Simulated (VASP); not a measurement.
# Transport in the constant relaxation-time approximation: compounds in the wurtzite structure

PBEsol, Boltzmann transport, constant relaxation time, VASP 6.6.1. Variation: as recommended. Cutoff, mesh and other numerical settings are chosen for each system.

| System | k mesh | Electron mobility at 300 K (cm²/(V s)) | Hole mobility at 300 K (cm²/(V s)) | Electrons less holes for that mobility (10^18 cm⁻³) | Holes less electrons for that mobility (10^18 cm⁻³) |
|---|---|---|---|---|---|
| BN | 9 × 9 × 5 | 40 | 23 | 10.00 | 10.00 |
| AlN | 7 × 7 × 4 | 88 | 5 | 1.00 | 1.00 |
| GaN | 7 × 7 × 4 | 130 | 13 | 1.00 | 1.00 |
| ZnO | 7 × 7 × 4 | 116 | 10 | 10.00 | 10.00 |
| ZnS | 6 × 6 × 3 | 148 | 16 | 1.00 | 1.00 |
| CdS | 5 × 5 × 3 | 154 | 15 | 5.00 | 5.00 |
| CdSe | 5 × 5 × 3 | 188 | 16 | 10.00 | 10.00 |

Limits: Conductivity, mobility and heat conductivity scale with the typed relaxation time, here the same at all temperatures, so the change of scattering with temperature is missing; convergence in the dense mesh isn't shown: a finer one can change the values by tens of percent, and electrons in a sharp valley severalfold; spin-orbit coupling is left out, which matters most with heavy elements.

## Input for BN

INCAR:
```
PREC = Accurate
ENCUT = 520
EDIFF = 1E-8
LREAL = F
LASPH = T
LWAVE = F
LCHARG = F
ALGO = Normal
NELM = 100
ISMEAR = 0
SIGMA = 0.01
EFERMI = MIDGAP
GGA = PS
ELPH_MODE = TRANSPORT
ELPH_SCATTERING_APPROX = CRTA
TRANSPORT_RELAXATION_TIME = 1E-14
ELPH_ISMEAR = -24
ELPH_SELFEN_TEMPS = 100 200 300 400 500
ELPH_SELFEN_CARRIER_DEN = -1e21 -1e20 -1e19 1e19 1e20 1e21
TRANSPORT_NEDOS = 2001
ELPH_FERMI_NEDOS = 2001
KPAR = 4
```

KPOINTS:
```
k-points
0
Gamma
  9 9 5
```

KPOINTS_ELPH:
```
Automatic mesh
0
Gamma
  52 52 28
  0 0 0
```

POSCAR:
```
BN
1.0
    2.5539396017      0.0000000000      0.0000000000
   -1.2769698009      2.2117765748      0.0000000000
    0.0000000000      0.0000000000      4.2268550000
N B
2 2
Direct
    0.3333333333      0.6666666667      0.1252760000
    0.6666666667      0.3333333333      0.6252760000
    0.3333333333      0.6666666667      0.4997240000
    0.6666666667      0.3333333333      0.9997240000
```

Commands:
```
cat potpaw_PBE.64/N/POTCAR potpaw_PBE.64/B/POTCAR > POTCAR
mpirun -np 4 vasp_std > vasp.out
```

Timing: 7 timed runs behind this (inputs of 4 atoms) took 63 s to 5.2 min of wall time each (median 3.1 min), on 4 MPI ranks of various Intel Xeon processors. The hosts were shared with other jobs, which can slow a run.
